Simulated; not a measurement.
**CsCl: response to a displaced atom**

CsCl is deformed so: atom 1 (Cs) moved by (0.120, 0.000, 0.000) Å. What stress and forces result, by LAPW, PAW and all-electron datasets made for the crystal?

Computed with an electronic-structure code (DFT PBE, scalar-relativistic, unless a step's input says otherwise).

**1. The system as given**

The structure is cubic, space group Pm-3m (No. 221). The conventional cell has a = 4.123 Å, b = 4.123 Å, c = 4.123 Å, α = 90.00°, β = 90.00°, γ = 90.00°. Cs (site symmetry m-3m) is surrounded by 8 Cl at 3.57 Å. Around Cl (site symmetry m-3m) lie 8 Cs at 3.57 Å.

Coordinates:

```cif
data_structure
_symmetry_space_group_name_H-M 'P 1'
_symmetry_Int_Tables_number 1
_cell_length_a 4.1230
_cell_length_b 4.1230
_cell_length_c 4.1230
_cell_angle_alpha 90.000
_cell_angle_beta 90.000
_cell_angle_gamma 90.000
_cell_volume 70.09
loop_
_atom_site_label
_atom_site_type_symbol
_atom_site_fract_x
_atom_site_fract_y
_atom_site_fract_z
_atom_site_occupancy
Cs1 Cs 0.00000 0.00000 0.00000 1
Cl1 Cl 0.50000 0.50000 0.50000 1
```

Atoms are numbered in the order of the input: Cs1, Cl2.

**2. After the deformation**

Space group Pm-3m before, P4mm after.

**3. All-electron LAPW**

input.yaml

```yaml
crystal:
  lattice:
    - [4.123, 0.0, 0.0]
    - [0.0, 4.123, 0.0]
    - [0.0, 0.0, 4.123]
  atoms:
    - { symbol: Cs, position: [0.0291050206, 0.0, 0.0] }
    - { symbol: Cl, position: [0.5, 0.5, 0.5] }
kpoints:
  mp_grid: { grid: [6, 6, 6] }
scf:
  occupations: { method: fermi_dirac, width: 0.03 }
hamiltonian:
  xc: pbe
  pseudopotentials: { kind: all_electron, lapw: { basis_error: 0.001 } }
output:
  forces: true
  stress: true
  eigenvalues: true
```

Run with:

```sh
> dft run input.yaml --threads 1 --pin off --max-ram 2048MiB --backend cpu --events-out ev --progress --plain --runs-dir out
```

Standard output, shortened:

```text
LAPW: plane waves up to 5.526 Å⁻¹, error target 1.0e-3 eV per atom; small_component_spin mean_spin; Cl in spheres of 1.717 Å, 13 of its electrons in bands, Dirac shells []; Cs in spheres of 1.786 Å, 27 of its electrons in bands, Dirac shells []
[...]
Pseudopotentials: kind: all_electron
Pseudopotential: Cs, LAPW, valence charge 27, Koelling and Harmon's equation, gaussian nucleus
Pseudopotential: Cl, LAPW, valence charge 13, Koelling and Harmon's equation, gaussian nucleus
Functional definition: PBE
[...]
Crystal: 2 atoms, lattice volume = 70.087 Å³
Basis set: ecut = 116.32530318544688 eV, 203 PW (Γ), exchange–correlation at level 2
Bands: 24, of which v1, the nominal top of the filled ones, is band 20 counted from 1 (19 counted from 0)
Symmetry: 8 space group operations
Space group: P4mm (ITA 99), of the structure as read, at distance tolerance 4.1e-5 Å
k-points: 40 of 216 (time reversal used)
[...]
SCF iter   1: F=—  HF=-224447.846119 eV  |F-HF|=—  |Δ(HF+E_count)|=         —  Δρ=1.51e-2  dr2=4.44e-1  ethr=1.11e-3  ⟨swp⟩=2.5  Hψ=6003  notcnv=0
[...]
SCF iter   8: F=-224447.437440 eV  HF=-224447.437440 eV  |F-HF|=2.30e-9  |Δ(HF+E_count)|=   6.22e-7  Δρ=2.85e-6  dr2=9.97e-9  ethr=4.78e-10  ⟨swp⟩=3.0  Hψ=3392  notcnv=0
[...]
the search or the solves at the SCF's close seem to have found levels that the self-consistency loop had missed (the run counts 1). By its estimate they hold under 1e-12 electrons; where the run keeps them, the occupations were computed again with them
SCF converged after 8 iterations
Free energy (F): -224447.437440 eV
[...]
E sigma→0 (E₀):  -224447.437440 eV
Fermi energy:    7.660739 eV
[...]
--- Forces (eV/Å), atoms counted from 1 ---
  atom   1  Cs    -0.10201019     0.00000000     0.00000000
  atom   2  Cl     0.10201161    -0.00000000     0.00000000
[...]
--- Stress (GPa, compression-positive) ---
        1.058608      -0.000000       0.000000
       -0.000000       1.092216       0.000000
        0.000000       0.000000       1.092216
  P = ⅓ Tr σ = 1.0810 GPa (10.810 kbar)
--- Band table (eV; the first three rows and the last of 40) ---
  k-point 0: bands = ["-207.6094", "-177.1203", "-177.1203", "-177.1203", "-148.1473", "-148.1468", "-148.1468", "-61.6737", "-61.6732", "-61.6712", "-61.6712", "-61.6708", "-14.3571", "-7.1811", "-0.8494", "-0.8494", "-0.8458", "4.9864", "4.9961", "4.9961", "10.2696", "10.4007", [...]
[...]
```

It took 11 s on 1 thread of Arm Neoverse V1, shared host; peak memory 0.25 GiB.

This run gives: pressure 1.08 GPa; gap on the k mesh 5.27 eV; largest force 0.102 eV/Å.

**4. PAW with frozen cores**

Edit input.yaml of step 3 so:

```diff
@@ -14,3 +14,3 @@
   xc: pbe
-  pseudopotentials: { kind: all_electron, lapw: { basis_error: 0.001 } }
+  pseudopotentials: { kind: paw }
 output:
@@ -19 +19,6 @@
   eigenvalues: true
+  efg: { contact_densities: true }
+  write_density: true
+  write_potential: true
+  elf: true
+  volumetric_format: npy
```

Run with:

```sh
> dft run input.yaml --threads 1 --pin off --max-ram 2048MiB --backend cpu --events-out ev --progress --plain --runs-dir out
```

Standard output:

```text
Cs: output.efg is read without spin–orbit coupling, which moves field gradients at and beside such atoms by some per cent and up to a factor of two; PAW files take it under magnetization.noncollinear and magnetization.spin_orbit
Engine: dft
Pseudopotentials: kind: paw
Pseudopotential: Cs, paw, valence charge 9, recommended cutoff 420 eV (normal)
Pseudopotential: Cl, paw, valence charge 7, recommended cutoff 420 eV (normal)
[... 1 set-up line as earlier in the session ...]
  parameter kappa = 0.804
  parameter beta = 0.06672455060314922
  exchange = pbe_x(kappa = kappa, mu = beta*pi^2/3)
  correlation = pbe_c(beta = beta)
Crystal: 2 atoms, lattice volume = 70.087 Å³
Basis set: ecut = 420 eV, 1357 PW (Γ), exchange–correlation on 60×60×60 points (8 copies of the dense FFT grid, shifted against one another)
Bands: 12, of which v1, the nominal top of the filled ones, is band 8 counted from 1 (7 counted from 0)
[... 2 set-up lines as earlier in the session ...]
k-points: 40 of 216 (time reversal used)
Non-local potential: Cs, projectors of the file, l = 0: 3, l = 1: 2, l = 2: 2, l = 3: 2
Non-local potential: Cl, projectors of the file, l = 0: 2, l = 1: 2, l = 2: 2
PAW form: soft (Blöchl's): semilocal exchange-correlation on the pseudo side does not see the compensation charge
PAW one-centre angular grid: Cs, 194 points (default); XC on 64 Gauss nodes
PAW one-centre angular grid: Cl, 110 points (default); XC on 64 Gauss nodes
Initial density: superposition of atomic densities (neutral atoms: chi_scale 0, normalization atom), corrected by the library's trained network
Initial wavefunctions: pseudopotential atomic-orbital guess
Functional: x = pbe(κ = 0.804, μ = 0.2195149727645171), c = pbe(β = 0.06672455060314922)
SCF iter   1: F=—  HF=-6754.114711 eV  |F-HF|=—  |Δ(HF+E_count)|=         —  Δρ=2.58e-4  dr2=4.63e-5  ethr=1.77e-3  ⟨swp⟩=8.0  Hψ=3382  notcnv=0
preconditioner: auto → none  [insulator: Δε(μ)=5.278 eV  Ē_g=12.147 eV  σ=0.030 eV  W_gap=1.00  n_scr=6 (ndim 8)  ℏωp=16.6 eV  f_vac=0.000  D(μ)=0.00/eV (n_scr^D=0)  ε∞_Penn≈2.9]
SCF iter   2: F=—  HF=-6754.115127 eV  |F-HF|=—  |Δ(HF+E_count)|=   4.16e-4  Δρ=1.77e-4  dr2=2.85e-5  ethr=2.89e-7  ⟨swp⟩=3.2  Hψ=1328  notcnv=0
SCF iter   3: F=—  HF=-6754.115193 eV  |F-HF|=—  |Δ(HF+E_count)|=   6.56e-5  Δρ=1.27e-4  dr2=1.50e-5  ethr=1.78e-7  ⟨swp⟩=2.0  Hψ=760  notcnv=0
SCF iter   4: F=—  HF=-6754.115192 eV  |F-HF|=—  |Δ(HF+E_count)|=   1.16e-6  Δρ=3.75e-5  dr2=1.24e-6  ethr=9.40e-8  ⟨swp⟩=2.0  Hψ=600  notcnv=0
iter 5 did not close the SCF: its close was put off for the readings that it lacked (scf_convergence_deferred on its scf_iter line)
SCF iter   5: F=-6754.115192 eV  HF=-6754.115192 eV  |F-HF|=1.69e-8  |Δ(HF+E_count)|=   1.46e-7  Δρ=3.17e-6  dr2=5.20e-9  ethr=7.76e-9  ⟨swp⟩=2.0  Hψ=748  notcnv=0
SCF iter   6: F=-6754.115192 eV  HF=-6754.115192 eV  |F-HF|=3.81e-10  |Δ(HF+E_count)|=   1.91e-8  Δρ=1.13e-6  dr2=1.08e-9  ethr=3.25e-11  ⟨swp⟩=5.5  Hψ=2720  notcnv=0
SCF 1 converged in 6 iterations: F = -6754.115192 eV  dr2 = 1.08e-9
SCF converged after 6 iterations
Free energy (F): -6754.115192 eV
Harris-Foulkes:  -6754.115192 eV  (|F-HF|=3.81e-10)
Internal energy: -6754.115192 eV  (E = F + TS)
E sigma→0 (E₀):  -6754.115192 eV
Fermi energy:    5.674597 eV
--- Per-component energies (eV) ---
  E_band       = -54.066785
  E_kinetic    = 304.749435
  E_local      = -427.403922  (includes V_loc(G=0)·N_el)
  E_nonlocal   = 58.567854
  E_hartree    = 138.909956
  E_xc         = -282.757973
  E_vxc        = -250.201474  (∫ρ·V_xc dr)
  E_paw        = -5726.016182  (= ΣΔE_a)
  E_vpaw       = -17.598486  (= ΣTr[D̂ρ^β])
  E_aug_tail   = 0.000089  (compensation charges beyond the density's cutoff)
  E_ewald      = -820.164448
  E_smearing   = -0.000000  (= −TS)
  E_closure    = -0.000000  (closes the sum)
  Σ components = -6754.115192   (vs F -6754.115192, Δ=0.00e0)
--- Forces (eV/Å), atoms counted from 1 ---
  atom   1  Cs    -0.10203137     0.00000000     0.00000000
  atom   2  Cl     0.10200170     0.00000000     0.00000000
  max |Σ_I F_I| component: 2.97e-5 eV/Å
--- Stress (GPa, compression-positive) ---
        1.056728      -0.000000       0.000000
       -0.000000       1.090421       0.000000
        0.000000       0.000000       1.090421
  P = ⅓ Tr σ = 1.0792 GPa (10.792 kbar)
--- PAW observables at the nuclei: V_zz in 10²¹ V/m², potentials from the cell's mean, atoms counted from 1 ---
  atom   1  Cs V_zz =    +0.227794   η = 0.0000   by run symmetry: allowed
            electrostatic potential = -9373.569281 V   contact ρ = 1900603.758745 e/Å³
  atom   2  Cl V_zz =    -0.002089   η = 0.0000   by run symmetry: allowed
            electrostatic potential = -1776.456839 V   contact ρ = 24093.943653 e/Å³
--- Band table (eV; the first three rows and the last of 40) ---
  k-point 0: bands = ["-16.3417", "-9.1670", "-2.8349", "-2.8349", "-2.8313", "3.0003", "3.0101", "3.0101", "8.2834", "8.4142", "8.4481", "13.0336"]
  k-point 1: bands = ["-16.3213", "-9.1774", "-2.9820", "-2.8000", "-2.7975", "2.6654", "2.9504", "2.9527", "8.6146", "8.8758", "9.0920", "12.8011"]
  k-point 2: bands = ["-16.2800", "-9.2011", "-3.2432", "-2.7295", "-2.7279", "2.0983", "2.8333", "2.8420", "9.0780", "9.9901", "10.7725", "12.4210"]
  k-point 39: bands = ["-16.1230", "-9.0022", "-3.3695", "-3.3695", "-3.3674", "1.9234", "1.9292", "1.9292", "11.4813", "11.4813", "11.5370", "13.4738"]
```

Wall time 7.1 s (1 thread of Arm Neoverse V1, shared host); peak memory 0.39 GiB.

In short: pressure 1.08 GPa; gap on the k mesh 5.27 eV; largest force 0.102 eV/Å; Vzz Cs1 0.23 (η = 0.00), Cl2 0 (by symmetry or below 0.004) (10²¹ V/m²).

Density in a lattice plane of the grid's cell (edges 4.12 and 4.12 Å, at 0.000 of the third edge), which holds Cs.

Ten even steps from '0' (-0.03 e/Å³) to '9' (1.13 e/Å³):
```
213699752100000012469984
667998642100000011358998
999987431100000001246899
998764321000000001124578
665432110000000000112345
333221100000000000011122
111110000000000000000111
000000000000000000000000
000000000000000000000000
000000000000000000000000
000000000000000000000000
000000000000000000000000
111110000000000000000111
333221100000000000011122
665432110000000000112345
998764321000000001124578
999987431100000001246899
667998642100000011358998
213699752100000012469984
002589852100000012479973
```
Columns run along the first of these edges and rows up along the second, over one cell in 24 and 20 even steps from the bottom left corner. Atoms in the plane (fractional): Cs at (0.03, 0.00).

ELF in the same plane.

Ten even steps from '0' (0.01) to '9' (0.89):
```
000479999731000258999851
324789998520000147999975
888999987410000036899998
999999874200000014689999
999998642000000001468999
998875310000000000135788
666542100000000000012456
222110000000000000000122
000000000000000000000000
000000000000000000000000
000000000000000000000000
222110000000000000000122
666542100000000000012456
998875310000000000135788
999998642000000001468999
999999874200000014689999
888999987410000036899998
324789998520000147999975
000479999731000258999851
000269999731000268999740
```
Columns run along the first of these edges and rows up along the second, over one cell in 24 and 20 even steps from the bottom left corner. Atoms in the plane (fractional): Cs at (0.03, 0.00).

Both are smooth fields of the valence electrons: close to the nuclei they are not physical.

Outside the cores ELF peaks at 0.87 in the shell around Cl, 0.8 Å from Cl.

**5. Datasets made for this crystal**

Edit input.yaml of step 4 so:

```diff
@@ -14,3 +14,3 @@
   xc: pbe
-  pseudopotentials: { kind: paw }
+  pseudopotentials: { kind: all_electron, datasets: crystal }
 output:
@@ -20,5 +20 @@
   efg: { contact_densities: true }
-  write_density: true
-  write_potential: true
-  elf: true
-  volumetric_format: npy
```

Run with:

```sh
> dft run input.yaml --threads 1 --pin off --max-ram 2048MiB --backend cpu --events-out ev --progress --plain --runs-dir out
```

Standard output, shortened:

```text
[...]
Cs: output.efg is read without spin–orbit coupling, which moves field gradients at and beside such atoms by some per cent and up to a factor of two; PAW files take it under magnetization.noncollinear and magnetization.spin_orbit
[...]
[... 1 set-up line as earlier in the session ...]
Pseudopotential: Cs, paw, valence charge 9, recommended cutoff 200 eV (normal), Koelling and Harmon's equation, gaussian nucleus
Pseudopotential: Cl, paw, valence charge 7, recommended cutoff 200 eV (normal), Koelling and Harmon's equation, gaussian nucleus
[... 1 set-up line as earlier in the session ...]
[...]
Crystal: 2 atoms, lattice volume = 70.087 Å³
Basis set: ecut = 200 eV, 461 PW (Γ), exchange–correlation on 40×40×40 points (8 copies of the dense FFT grid, shifted against one another)
Bands: 12, of which v1, the nominal top of the filled ones, is band 8 counted from 1 (7 counted from 0)
[... 1 set-up line as earlier in the session ...]
[...]
--- Forces (eV/Å), atoms counted from 1 ---
  atom   1  Cs    -0.10198629    -0.00000000     0.00000000
  atom   2  Cl     0.10214244    -0.00000000     0.00000000
[...]
--- Stress (GPa, compression-positive) ---
        1.057205      -0.000000       0.000000
       -0.000000       1.090937       0.000000
        0.000000       0.000000       1.090937
  P = ⅓ Tr σ = 1.0797 GPa (10.797 kbar)
--- PAW observables at the nuclei: V_zz in 10²¹ V/m², potentials from the cell's mean, atoms counted from 1 ---
  atom   1  Cs V_zz =    +0.227754   η = 0.0000   by run symmetry: allowed
            electrostatic potential = -9373.560378 V   contact ρ = 1900307.830600 e/Å³
  atom   2  Cl V_zz =    -0.002142   η = 0.0000   by run symmetry: allowed
            electrostatic potential = -1776.382386 V   contact ρ = 24118.782331 e/Å³
--- Band table (eV; the first three rows and the last of 40) ---
  k-point 0: bands = ["-14.3571", "-7.1813", "-0.8494", "-0.8494", "-0.8458", "4.9862", "4.9960", "4.9960", "10.2689", "10.4002"]
[...]
```

It took 9 s on 1 thread of Arm Neoverse V1, shared host; peak memory 0.43 GiB.

Result: pressure 1.08 GPa; gap on the k mesh 5.27 eV; largest force 0.102 eV/Å; Vzz Cs1 0.23 (η = 0.00), Cl2 0 (by symmetry or below 0.004) (10²¹ V/m²).

**6. Side by side**

Stress (GPa, compression positive):

```tsv
method	xx	yy	zz	yz	xz	xy
LAPW	1.06	1.09	1.09	0.00	0.00	0.00
PAW	1.06	1.09	1.09	0.00	0.00	0.00
crystal datasets	1.06	1.09	1.09	0.00	0.00	0.00
```

Forces (eV/Å):

```tsv
atom	LAPW x	LAPW y	LAPW z	PAW x	PAW y	PAW z	crystal datasets x	crystal datasets y	crystal datasets z
Cs1	-0.102	0.000	0.000	-0.102	0.000	0.000	-0.102	0.000	0.000
Cl2	0.102	0.000	0.000	0.102	0.000	0.000	0.102	0.000	0.000
```

| method | pressure (GPa) | gap on the k mesh (eV) | largest force (eV/Å) | Vzz Cs1 (10²¹ V/m²) | SCF cycles, by the record's count | time |
| --- | --- | --- | --- | --- | --- | --- |
| LAPW | 1.08 | 5.27 | 0.102 | – | 8 | 11 s |
| PAW | 1.08 | 5.27 | 0.102 | 0.23 | 6 | 7.1 s |
| crystal datasets | 1.08 | 5.27 | 0.102 | 0.23 | 8 | 9 s |

**7. Summary of results**

| quantity | value |
| --- | --- |
| pressure | LAPW 1.08, PAW 1.08, crystal datasets 1.08 GPa |
| largest shear or deviatoric stress (LAPW) | 0.02 GPa |
| force on Cs1 along the move | -0.102 eV/Å |

Cs1 feels a force against its move, a stiffness of 0.85 eV/Å² with all periodic images moving together. No run of the undeformed cell stands beside it, so pressure and stress hold what the given cell had before the change, as far as its symmetry allows. PAW: stress within 0.01 GPa of LAPW, forces within 1 meV/Å. Crystal datasets: stress within 0.01 GPa of LAPW, forces within 1 meV/Å. Spin-orbit coupling is left out, though the cell holds Cs; in elements this heavy it can shift bands and gaps by tenths of an eV.

The gaps are Kohn-Sham values of a semilocal functional, not quasiparticle or optical gaps. Such gaps usually fall short of the measured ones.
